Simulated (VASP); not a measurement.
# MnPt: relaxation of cell and atoms with PBE

MnPt:

```
Pt Mn
1.0
     2.83000    0.00000    0.00000
     0.00000    2.83000    0.00000
     0.00000    0.00000    3.66000
Pt Mn
1 1
Direct
  0.50000 0.50000 0.50000
  0.00000 0.00000 0.00000
```

```yaml
Program: VASP 6.6.1
Task: relaxation of cell and atoms
Functional: PBE
Potentials_or_basis: VASP PAW PBE potentials, release 64 (Pt, Mn_pv)
Cutoff: 600 eV
k_mesh: 9 × 9 × 7
Occupations: fermi-dirac, width 0.05 eV
Spin: collinear spin, ferromagnetic start
Starting_moments: "[0.0, 4.0] μB"
Further_INCAR_settings: ALGO = Fast; EDIFF = 1e-06; IBRION = 2; EDIFFG = -0.005; NSW = 60; ISIF = 3
```

- Relaxed volume: 15.14 Å³/atom
- Relaxed cell: a = 2.957 Å, b = 2.957 Å, c = 3.464 Å, α = 90.00°, β = 90.00°, γ = 90.00°
- Space group after relaxing (to 0.05 Å): P4/mmm (No. 123)
- Energy gained by relaxing: 26.0 meV/atom
- Ionic steps: 14
- Pressure after relaxing: 0.0 GPa
- Band gap on the k mesh: none (metal or under the smearing width)
- Net moment: 4.44 μB per cell
- Site moments: Pt +0.40; Mn +3.88 μB
- Valence electrons inside the program's atomic spheres: Pt 9.31; Mn 11.48

Step by step:
```tsv
step	energy change (eV)	largest force (eV/Å)	pressure (GPa)	volume (Å³)
1	0.0000	0.0000	4.35	29.31
2	-0.0124	0.0000	-4.17	31.03
3	-0.0183	0.0000	-1.24	30.40
4	-0.0348	0.0000	-1.40	30.50
5	-0.0491	0.0000	-1.73	30.60
6	-0.0500	0.0000	-1.77	30.63
7	-0.0501	0.0000	-1.81	30.62
8	-0.0450	0.0000	3.66	29.67
9	-0.0521	0.0000	-0.02	30.29
10	-0.0521	0.0000	0.09	30.28
11	-0.0520	0.0000	-0.22	30.33
12	-0.0521	0.0000	-0.07	30.29
13	-0.0521	0.0000	-0.05	30.29
14	-0.0521	0.0000	-0.03	30.29
```

Final structure:
```xyz
2
Lattice="2.9568 0.0000 0.0000 0.0000 2.9568 0.0000 0.0000 0.0000 3.4643" Properties=species:S:1:pos:R:3 pbc="T T T"
Pt    1.4784    1.4784    1.7322
Mn    0.0000    0.0000    0.0000
```

Levels at points of the mesh, in eV from the Fermi level:
Spin up:
```
           k point  band 11  band 12  band 13  band 14  band 15  band 16  band 17
(0.00, 0.00, 0.00)    -1.37    -0.59    -0.34    -0.34     4.29     9.00     9.00
```
Spin down:
| k point | band 7 | band 8 | band 9 | band 10 | band 11 | band 12 |
| --- | --- | --- | --- | --- | --- | --- |
| (0.00, 0.00, 0.00) | -2.36 | -2.36 | -1.54 | 0.91 | 1.76 | 2.41 |

Run time: 7.8 min on 1 thread of AMD EPYC 7R43 64-Core Processor (Zen 3), on a shared host, peak memory 0.17 GiB.

Spin-orbit coupling is left out, which matters for the levels of Pt. PBE usually gives volumes a little too large and moduli too small.
